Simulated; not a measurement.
SnSe₂O₆ (P2_1/c) from a database of computed structures at its r2SCAN geometry, run in a plane-wave code at 3 levels of theory. No magnetic order and no zero-point or thermal motion.

The PBE+SOC input:
```yaml
crystal:
  lattice:
    - [4.8079165452, 0.0, -0.0248678841]
    - [0.0, 8.586470276, 0.0]
    - [-2.5180282982, 0.0, 6.5632250169]
  atoms:
    - { symbol: Sn, position: [0.5, 0.5, 0.5] }
    - { symbol: Sn, position: [0.5, 0.0, 0.0] }
    - { symbol: Se, position: [0.137777239, 0.1503802611, 0.3123781078] }
    - { symbol: Se, position: [0.137777239, 0.3496197389, 0.8123781078] }
    - { symbol: Se, position: [0.862222761, 0.8496197389, 0.6876218922] }
    - { symbol: Se, position: [0.862222761, 0.6503802611, 0.1876218922] }
    - { symbol: O, position: [0.416474667, 0.0635278249, 0.2571854855] }
    - { symbol: O, position: [0.7777033238, 0.6572500111, 0.6976108815] }
    - { symbol: O, position: [0.1507826192, 0.8460614313, 0.9197699028] }
    - { symbol: O, position: [0.8492173808, 0.3460614313, 0.5802300972] }
    - { symbol: O, position: [0.583525333, 0.9364721751, 0.7428145145] }
    - { symbol: O, position: [0.416474667, 0.4364721751, 0.7571854855] }
    - { symbol: O, position: [0.8492173808, 0.1539385687, 0.0802300972] }
    - { symbol: O, position: [0.2222966762, 0.1572500111, 0.8023891185] }
    - { symbol: O, position: [0.7777033238, 0.8427499889, 0.1976108815] }
    - { symbol: O, position: [0.583525333, 0.5635278249, 0.2428145145] }
    - { symbol: O, position: [0.2222966762, 0.3427499889, 0.3023891185] }
    - { symbol: O, position: [0.1507826192, 0.6539385687, 0.4197699028] }
kpoints:
  mp_grid: { grid: [6, 4, 4] }
  band_path:
    path:
      - [0.0, 0.0, 0.0]
      - [0.0, 0.5, 0.0]
      - [0.0, 0.5, 0.5]
      - [0.0, 0.0, 0.5]
      - [-0.5, 0.0, 0.5]
      - [-0.5, 0.5, 0.5]
      - [-0.5, 0.5, 0.0]
      - [-0.5, 0.0, 0.0]
      - [0.041667, 0.0, -0.166667]
      - [0.322917, 0.0, 0.317708]
      - [0.1666666667, 0.0, -0.25]
    npoints: 1
hamiltonian:
  xc: pbe
scf:
  occupations: { method: fixed }
  n_extra_bands: 16
magnetization:
  noncollinear: true
  spin_orbit: true
output:
  forces: true
  stress: true
  eigenvalues: true
```

Main results, then, where recorded, the levels near the gap in eV from the Fermi energy (columns number the bands from 0), one row a point of the path (Γ, Z, D, B, A, E, C₂, Y₂, (0.042, 0, -1/6), (0.323, 0, 0.318), (1/6, 0, -1/4)):
```
Crystal: 18 atoms, lattice volume = 270.412 Å³
Symmetry: 4 space group operations + 4 with time reversal
Magnetic group: BNS 14.76 (UNI 83)
```
```
Basis set: ecut = 420 eV, 5295 PW (Γ)
Bands: 180, of which v1, the nominal top of the filled ones, is band 164 counted from 1 (163 counted from 0)
k-points: 42 of 96
Free energy (F): -40727.575272 eV
Fermi energy:    4.973242 eV
--- Forces (eV/Å), atoms counted from 1 ---
  atom   1  Sn      0.00000      0.00000      0.00000
  atom   2  Sn      0.00000      0.00000      0.00000
  atom   3  Se    -0.38143    -0.33443      0.63657
  atom   4  Se    -0.38143      0.33443      0.63657
  atom   5  Se      0.38143      0.33443    -0.63657
  atom   6  Se      0.38143    -0.33443    -0.63657
  atom   7  O       0.39982    -0.23668      0.17570
  atom   8  O     -0.00347    -0.38704      0.27233
  atom   9  O       0.07471    -0.25985      0.41815
  atom  10  O     -0.07471    -0.25985    -0.41815
  atom  11  O     -0.39982      0.23668    -0.17570
  atom  12  O       0.39982      0.23668      0.17570
  atom  13  O     -0.07471      0.25985    -0.41815
  atom  14  O       0.00347    -0.38704    -0.27233
  atom  15  O     -0.00347      0.38704      0.27233
  atom  16  O     -0.39982    -0.23668    -0.17570
  atom  17  O       0.00347      0.38704    -0.27233
  atom  18  O       0.07471      0.25985      0.41815
--- Stress (GPa, compression-positive) ---
        5.872252       0.000000       0.597106
        0.000000       6.033243       0.000000
        0.597106       0.000000       5.318610
  P = ⅓ Tr σ = 5.7414 GPa (57.414 kbar)
```

PBE+SOC gives an indirect gap of 3.45 eV, from k = (0.042, 0, -1/6) to k = (0.323, 0, 0.318); the least direct gap is 3.77 eV at k = (1/6, 0, -1/4).

r2SCAN. Against the first input these blocks differ (the band path and keys that only write files left aside):
```yaml
hamiltonian:
  xc: r2scan
scf:
  occupations: { method: fixed }
  n_extra_bands: 8
```
(magnetization left out)

```
Basis set: ecut = 500 eV, 6883 PW (Γ)
Bands: 90, of which v1, the nominal top of the filled ones, is band 82 counted from 1 (81 counted from 0)
k-points: 42 of 96
Free energy (F): -40802.037751 eV
Fermi energy:    4.588024 eV
--- Forces (eV/Å), atoms counted from 1 ---
  atom   1  Sn      0.00000      0.00000      0.00000
  atom   2  Sn      0.00000      0.00000      0.00000
  atom   3  Se    -0.00477    -0.00092      0.00243
  atom   4  Se    -0.00477      0.00092      0.00243
  atom   5  Se      0.00477      0.00092    -0.00243
  atom   6  Se      0.00477    -0.00092    -0.00243
  atom   7  O       0.00288    -0.00139    -0.00173
  atom   8  O     -0.00051    -0.00077    -0.00009
  atom   9  O     -0.00006    -0.00050      0.00155
  atom  10  O       0.00006    -0.00050    -0.00155
  atom  11  O     -0.00288      0.00139      0.00173
  atom  12  O       0.00288      0.00139    -0.00173
  atom  13  O       0.00006      0.00050    -0.00155
  atom  14  O       0.00051    -0.00077      0.00009
  atom  15  O     -0.00051      0.00077    -0.00009
  atom  16  O     -0.00288    -0.00139      0.00173
  atom  17  O       0.00051      0.00077      0.00009
  atom  18  O     -0.00006      0.00050      0.00155
--- Stress (GPa, compression-positive) ---
        0.032899       0.000000      -0.010823
        0.000000       0.041477       0.000000
       -0.010821       0.000000       0.016483
  P = ⅓ Tr σ = 0.0303 GPa (0.303 kbar)
```
```tsv
band_78	band_79	band_80	band_81	band_82	band_83	band_84
-0.574	-0.373	-0.360	0.000	4.489	5.098	5.230
-0.496	-0.496	-0.174	-0.174	4.804	4.804	5.494
-0.404	-0.404	-0.148	-0.148	4.862	4.862	5.316
-0.326	-0.326	-0.173	-0.173	4.752	4.752	5.243
-0.598	-0.598	-0.340	-0.340	4.625	4.625	5.312
-0.534	-0.534	-0.360	-0.360	4.706	4.706	5.701
-0.712	-0.712	-0.444	-0.444	4.375	4.375	5.822
-0.646	-0.565	-0.549	-0.504	4.083	4.700	5.184
-0.520	-0.428	-0.316	0.004	4.472	5.075	5.230
-0.593	-0.424	-0.395	-0.368	4.006	4.838	5.196
-0.488	-0.459	-0.319	-0.047	4.269	5.087	5.380
```

r2SCAN gives an indirect gap of 4.00 eV, from k = (0.042, 0, -1/6) to k = (0.323, 0, 0.318); the least direct gap is 4.32 eV at k = (1/6, 0, -1/4). The mean stress is close to zero (0.03 GPa).

Q: Another run on the same cell gave
```
Basis set: ecut = 420 eV, 5295 PW (Γ)
Bands: 90, of which v1, the nominal top of the filled ones, is band 82 counted from 1 (81 counted from 0)
k-points: 12 of 16
hybrid outer 1: dexx = +1.015e-1 eV, tail = 1.44e-3 eV
hybrid outer 2: dexx = +1.512e-5 eV, tail = 4.39e-7 eV, Δε = 2.79e-3 eV, ΔF = 1.43e-2 eV/Å
hybrid outer 3: dexx = +1.179e-8 eV, tail = 1.39e-8 eV, Δε = 7.96e-5 eV, ΔF = 2.15e-4 eV/Å
Free energy (F): -40733.470963 eV
Fermi energy:    3.982485 eV
--- Forces (eV/Å), atoms counted from 1 ---
  atom   1  Sn      0.00000      0.00000      0.00000
  atom   2  Sn      0.00000      0.00000      0.00000
  atom   3  Se      0.23444      0.22606    -0.46804
  atom   4  Se      0.23444    -0.22606    -0.46804
  atom   5  Se    -0.23444    -0.22606      0.46804
  atom   6  Se    -0.23444      0.22606      0.46804
  atom   7  O     -0.28973      0.15458    -0.02710
  atom   8  O       0.04081      0.30201    -0.09266
  atom   9  O     -0.10526      0.10686    -0.34145
  atom  10  O       0.10526      0.10686      0.34145
  atom  11  O       0.28973    -0.15458      0.02710
  atom  12  O     -0.28973    -0.15458    -0.02710
  atom  13  O       0.10526    -0.10686      0.34145
  atom  14  O     -0.04081      0.30201      0.09266
  atom  15  O       0.04081    -0.30201    -0.09266
  atom  16  O       0.28973      0.15458      0.02710
  atom  17  O     -0.04081    -0.30201      0.09266
  atom  18  O     -0.10526    -0.10686    -0.34145
--- Stress (GPa, compression-positive) ---
       -1.288835       0.000000      -0.418175
        0.000000      -1.472128       0.000000
       -0.418174       0.000000      -1.100018
  P = ⅓ Tr σ = -1.2870 GPa (-12.870 kbar)
```
```tsv
band_78	band_79	band_80	band_81	band_82	band_83	band_84
-0.643	-0.577	-0.401	0.000	5.444	6.114	6.296
-0.642	-0.642	-0.196	-0.196	5.783	5.783	6.560
-0.445	-0.445	-0.215	-0.215	5.838	5.838	6.372
-0.417	-0.417	-0.202	-0.202	5.727	5.727	6.296
-0.647	-0.647	-0.406	-0.406	5.610	5.610	6.340
-0.601	-0.601	-0.438	-0.438	5.693	5.693	6.743
-0.855	-0.855	-0.470	-0.470	5.342	5.342	6.899
-0.823	-0.593	-0.567	-0.564	5.036	5.703	6.195
-0.607	-0.579	-0.387	0.001	5.425	6.089	6.294
-0.699	-0.492	-0.441	-0.402	4.952	5.855	6.217
-0.625	-0.537	-0.402	-0.059	5.220	6.110	6.435
```
Which level of theory and mesh gave it?

A: It is HSE06, judged by the exchange loop and the size of the gap (a near hybrid could fit too), on 4×2×2; the blocks that differ from the first input, but for the band path:
```yaml
kpoints:
  mp_grid: { grid: [4, 2, 2] }
hamiltonian:
  xc: hse06
scf:
  occupations: { method: fixed }
  n_extra_bands: 8
```
(magnetization left out)
The HSE06 gap is indirect, 4.95 eV (k = (0.042, 0, -1/6) to k = (0.323, 0, 0.318)), below the direct gap of 5.28 eV at k = (1/6, 0, -1/4). With the atoms held, the mean pressure is -1.3 GPa (compression positive). (The program warns that its thresholds are loose for a hybrid's stress.)

The hybrids run on coarser meshes, which limits their stresses and small splittings of levels.

Totals of different functionals, or with and without spin-orbit coupling, can't be compared.

Only the levels marked +SOC include spin-orbit coupling.

Time and hardware: 6 timed runs behind this (inputs of 18 atoms) needed 6.4 to 60 s of wall time each (median 24 s), on one NVIDIA H100 GPU, with 4 threads of AMD EPYC 7R13 (Zen 3). For example: r2SCAN single point, 6.4 s; PBE band structure, 11 s; r2SCAN relaxation, 37 s; HSE06 single point, 56 s; PBE relaxation, 60 s. This isn't a like-for-like benchmark. The hosts were shared with other jobs. The program was a development build.
